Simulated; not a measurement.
**What PtI4 must beat in the Pt–I system**

The calculation used an electronic-structure code, DFT PBE, scalar-relativistic, plane waves, PAW. Settings: cutoff 420 eV, Γ-centred meshes spaced at most about 0.3 Å⁻¹ (2π included), Gaussian smearing. No spin polarisation.

Formation energies are uncorrected and refer to the elements' standard structures at the same level.

Temperature and zero-point effects are left out. Weakly bound directions are ill-defined at this level, which has no dispersion term (PtI2 P2_1/c, PtI4 Pbca). These runs have no spin–orbit coupling, which can matter for I and Pt. The reference form of I is held partly by dispersion forces, which this level lacks.

The table holds the lowest structure computed at each composition within 0.1 eV/atom of the hull, and the phase in question; other known phases may be missing.

```
phase      form                          source    x(I)  ΔE_f (eV/atom)
   Pt   element                               -  0.0000           0.000
 PtI2    P2_1/c               Materials Project  0.6667          -0.164
Pt3I8  P4_12_12               Materials Project  0.7273          -0.157
 PtI3      C2/c               Materials Project  0.7500          -0.147
 PtI4      Pbca  Materials Project, matches COD  0.8000               ?
    I   element                               -  1.0000           0.000
```

Problem. Below what formation energy would PtI4 be stable against the other rows?

Solution. The lowest mixture at x = 0.8000 joins PtI3 (x = 0.7500) and I (x = 1.0000). The lever rule gives a share t = (0.8000 − 0.7500)/(1.0000 − 0.7500) = 0.200 of the atoms in I, so the tie line stands at -0.147 + 0.200 × (0.000 − (-0.147)) = -0.118 eV/atom.

Problem. What does the calculation give, and what follows?

Solution. The cell (Pbca; a = 6.990 Å, b = 14.302 Å, c = 16.186 Å) has -0.139 eV/atom, 21 meV/atom below the line. So it is stable against the phases computed.
